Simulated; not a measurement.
How long does this run take?

```yaml
crystal:
  lattice:
    - [7.146294, 0.0, 0.0]
    - [0.0, 5.504155, 0.0]
    - [0.0, 0.0, 9.610517]
  atoms:
    - { symbol: Na, position: [0.168701, 0.25, 0.42006] }
    - { symbol: Na, position: [0.831299, 0.75, 0.57994] }
    - { symbol: Na, position: [0.331299, 0.75, 0.92006] }
    - { symbol: Na, position: [0.668701, 0.25, 0.07994] }
    - { symbol: La, position: [0.491053, 0.25, 0.693446] }
    - { symbol: La, position: [0.508947, 0.75, 0.306554] }
    - { symbol: La, position: [0.008947, 0.75, 0.193446] }
    - { symbol: La, position: [0.991053, 0.25, 0.806554] }
    - { symbol: Si, position: [0.23424, 0.25, 0.080951] }
    - { symbol: Si, position: [0.76576, 0.75, 0.919049] }
    - { symbol: Si, position: [0.26576, 0.75, 0.580951] }
    - { symbol: Si, position: [0.73424, 0.25, 0.419049] }
    - { symbol: O, position: [0.305001, 0.496274, 0.160944] }
    - { symbol: O, position: [0.694999, 0.503726, 0.839056] }
    - { symbol: O, position: [0.194999, 0.503726, 0.660944] }
    - { symbol: O, position: [0.694999, 0.996274, 0.839056] }
    - { symbol: O, position: [0.805001, 0.496274, 0.339056] }
    - { symbol: O, position: [0.305001, 0.003726, 0.160944] }
    - { symbol: O, position: [0.805001, 0.003726, 0.339056] }
    - { symbol: O, position: [0.194999, 0.996274, 0.660944] }
    - { symbol: O, position: [0.002788, 0.25, 0.076261] }
    - { symbol: O, position: [0.997212, 0.75, 0.923739] }
    - { symbol: O, position: [0.497212, 0.75, 0.576261] }
    - { symbol: O, position: [0.502788, 0.25, 0.423739] }
    - { symbol: O, position: [0.810566, 0.25, 0.581532] }
    - { symbol: O, position: [0.189434, 0.75, 0.418468] }
    - { symbol: O, position: [0.689434, 0.75, 0.081532] }
    - { symbol: O, position: [0.310566, 0.25, 0.918468] }
kpoints:
  mp_grid: { grid: [3, 4, 2] }
scf:
  occupations: { method: fermi_dirac, width: 0.02 }
hamiltonian:
  xc: r2scan
  pseudopotentials: { kind: paw }
output:
  forces: true
  stress: true
  populations: true
  efg:
    quadrupole_moments_barn: { Na: 0.104, La: 0.206, O: -0.02558 }
    contact_densities: true
```

```sh
dft run input.yaml --threads 1 --pin off --max-ram 2560MiB --backend cpu --events-out ev --progress --plain --runs-dir out
```

It runs on 1 thread of Arm Neoverse V1 (aarch64; 8 cores open to the job, memory cap 2.5 GiB, no GPU), a shared host with a load of 0.6 a core.

**Question.** Estimate the wall time and the peak memory.

**Answer.** About 2.4 min of wall time (2.4 min of CPU time) and 1.6 GiB. The run holds 192 valence electrons in 124 bands, about 9557 plane waves a k-point and 12 irreducible k-points, and took 9 SCF iterations. Times on a shared host vary by tens of per cent.
